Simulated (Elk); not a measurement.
The system is CuI (Marshite).

```
CELL_PARAMETERS angstrom
0.00000 3.03150 3.03150
3.03150 0.00000 3.03150
3.03150 3.03150 0.00000
ATOMIC_POSITIONS crystal
I 0.00000 0.00000 0.00000
Cu 0.75000 0.75000 0.75000
```

Base run:

```yaml
Program: Elk 11.2.3 (patched build)
Functional: TB-mBJ
Potentials_or_basis: APW+lo
rgkmax: 8
k_mesh: 8 × 8 × 8
Occupations: fermi-dirac, width 0.05 eV
Spin: no spin polarisation
```

Its results: band gap on the k mesh 2.27 eV, direct.

Problem. The run is repeated on the same cell with these changes: functional from TB-mBJ to LDA. What comes out?

Solution. Band gap on the k mesh 0.94 eV, direct.

Caveats: spin-orbit coupling is left out, which moves the levels of the heavy elements; this is a model potential without an energy functional, so only levels have meaning (some runs).

Not every run made on this cell is shown here.

Wall time of the runs with 2 atoms in the input: LDA band structure, 19 s; TB-mBJ band structure, 2.8 min. They ran on 4 threads of Arm Neoverse V1. The times give a sense of scale, and aren't a controlled comparison. The hosts were shared with other jobs.
